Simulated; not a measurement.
Runs of the program on InCo3N. The structure is cubic, space group Pm-3m (No. 221). Conventional cell: a = 3.827 Å, b = 3.827 Å, c = 3.827 Å, α = 90.00°, β = 90.00°, γ = 90.00°. In (site symmetry m-3m) is surrounded by 12 Co at 2.71 Å. Around Co (site symmetry 4/mmm) lie 2 N at 1.91 Å. N (site symmetry m-3m) is surrounded by 6 Co at 1.91 Å. The cell comes from a database or a generator and needn't be the stable form of this composition.

```tsv
task	level	fixed moment (μB)	k mesh	cutoff (eV)	pressure (GPa)	moment (μB)
single point	PBE	6.0	6 × 6 × 6	420	21.1	6.00
projected density of states	r2SCAN	-	7 × 7 × 7	500	-1.3	(a)
single point	PBE	4.5	6 × 6 × 6	420	11.0	4.50
single point	PBE	7.5	6 × 6 × 6	420	30.9	7.50
single point	PBE	12.0	6 × 6 × 6	420	67.0	12.00
```

Alike in all rows: potentials or basis built-in PAW; spin collinear, ferromagnetic start; cell as given; smearing fermi-dirac 0.05 eV.

**Question.** Fill in the values left out.

**Answer.** (a) 3.22.

Caveats: the total moment is fixed, so each spin has its own Fermi level (some runs); the thresholds are loose for stress (some runs); the pressure on the cell as given is tens of GPa (some runs); the magnetic or orbital state may not be the lowest (some runs); the PAW data sets come from PBE, with cores solved anew for the run's functional, which leaves a small shift of forces and pressure (some runs); the density of states is complete only up to the lowest level of the last band computed (some runs).

Timing: 5 timed runs behind this (inputs of 5 atoms) took 4.8 to 25 s of wall time each (median 5.2 s), on 2 threads of Intel Xeon Platinum 8259CL (Skylake/Cascade Lake). Launch command: `dft run input.yaml --threads 2 --pin off --max-ram 5632MiB --backend cpu --events-out ev --progress --plain --runs-dir out`. The hosts were shared with other jobs. The program was a development build.
